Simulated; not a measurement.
# NbCl4 at fixed geometry

One self-consistent run on NbCl4 (a crystal from a database, its volume scaled a little), nothing relaxed, to see whether it is a metal or has a gap, how the charge is shared and how far the cell is from equilibrium.

All numbers below are computed with an electronic-structure code (DFT, PBE, no spin polarisation, plane waves, PAW).

## (1) The cell

Symmetry: C2/m, No. 12, monoclinic system. Conventional cell: a = 11.728 Å, b = 6.768 Å, c = 8.074 Å, α = 90.00°, β = 131.56°, γ = 90.00°. Cl (site symmetry m) has 2 Nb at 2.39 Å as nearest neighbours. Cl (site symmetry 1) is surrounded by 1 Nb at 2.27 Å. Cl (site symmetry m) is surrounded by 2 Nb at 2.41 Å. Around Nb (site symmetry 2) lie 6 Cl at 2.27 to 2.41 Å.

Coordinates:

```
Cl Nb
1.0
     0.00000    6.76785    0.00000
     3.89001   -3.38393    4.38777
     4.18420    3.38393   -4.38777
Cl Nb
8 2
Direct
  0.66734 0.19182 0.85714
  0.33266 0.80818 0.14286
  0.26673 0.74410 0.69806
  0.22069 0.25590 0.30194
  0.73327 0.25590 0.30194
  0.77931 0.74410 0.69806
  0.21320 0.24133 0.81493
  0.78680 0.75867 0.18507
  0.22198 0.00000 0.00000
  0.77802 0.00000 0.00000
```

It is a restart: the density comes from an earlier run on this cell.

## (2) The run

The input, input.yaml:

```yaml
crystal:
  lattice:
    - [0.0, 6.767854, 0.0]
    - [3.890013, -3.383927, 4.387767]
    - [4.184196, 3.383927, -4.387767]
  atoms:
    - { symbol: Cl, position: [0.66734, 0.19182, 0.85714] }
    - { symbol: Cl, position: [0.33266, 0.80818, 0.14286] }
    - { symbol: Cl, position: [0.26673, 0.7441, 0.69806] }
    - { symbol: Cl, position: [0.22069, 0.2559, 0.30194] }
    - { symbol: Cl, position: [0.73327, 0.2559, 0.30194] }
    - { symbol: Cl, position: [0.77931, 0.7441, 0.69806] }
    - { symbol: Cl, position: [0.2132, 0.24133, 0.81493] }
    - { symbol: Cl, position: [0.7868, 0.75867, 0.18507] }
    - { symbol: Nb, position: [0.22198, 0.0, 0.0] }
    - { symbol: Nb, position: [0.77802, 0.0, 0.0] }
  symmetry: { tolerance: 0.0003 }
kpoints:
  mp_grid: { grid: [5, 5, 5], shift: [0, 0, 0] }
  band_path:
    path:
      - [0.0, 0.0, 0.0]
      - [0.79738897, -0.39869449, 0.39869449]
      - [0.20261103, -0.60130551, 0.60130551]
      - [0.0, -0.5, 0.5]
      - [0.0, 0.0, 0.0]
      - [0.0, -0.5, 0.0]
      - [0.48916466, -0.74458233, 0.24458233]
      - [0.51083534, -0.25541767, -0.24458233]
      - [0.0, 0.0, -0.5]
      - [0.0, 0.0, 0.0]
      - [0.5, -0.5, 0.0]
    npoints: 6
magnetization:
  spin_polarized: false
scf:
  occupations: { method: gaussian, width: 0.0119 }
  lower_state_search: "off"
  max_iter: 200
hamiltonian:
  pseudopotentials: { kind: paw }
  xc: pbe
basis:
  ecutwfc: 420
  fft_grid_basis: typed
output:
  forces: true
  stress: true
  eigenvalues: true
  bader: true
  populations: true
  elf: true
  write_potential: true
  volumetric_format: npy
  dos:
    e_range: [-12, 8]
    de: 0.05
    projected: { site_lists: { Cl: [Cl], Nb: [Nb] } }
checkpoint:
  read: saved_state
```

Before running it: what results should come out? Wanted: largest force; pressure; gap; least direct gap; Bader charges.

The runs gave:

```
                                      quantity                                   value
                                 largest force                        2.252 eV/Å on Cl
                                      pressure                                 7.4 GPa
formation energy (elements from separate runs)                           -1.26 eV/atom
                           gap (mesh and path)                       0.86 eV, indirect
                              least direct gap                                 0.90 eV
                                 Bader charges  Cl -0.53 to -0.47, Nb +2.00 to +2.01 e
```

The levels show a gap of 0.86 eV, with the least direct gap at 0.90 eV; within 0.7 eV of the edges the states project mainly on Nb d (80 %) and Cl p (16 %) below and Nb d (66 %) and Cl p (30 %) above. A semilocal functional usually gives too small a gap. Forces reach 2.3 eV/Å, so the geometry is far from rest and the levels are not those of the relaxed cell. The atoms are not at rest: the largest force, 2.25 eV/Å, acts on Cl. Against the elements' reference phases (Cl2 molecule, Nb bcc; separate runs with the same functional) the formation energy is -1.26 eV per atom, so it is bound against them, though other compounds may compete. At 7.4 GPa the cell is compressed and would expand.

Timing: the run behind this (10 atoms in its input) needed 2.2 min of wall time on one thread (processor not recorded). The program was a development build.
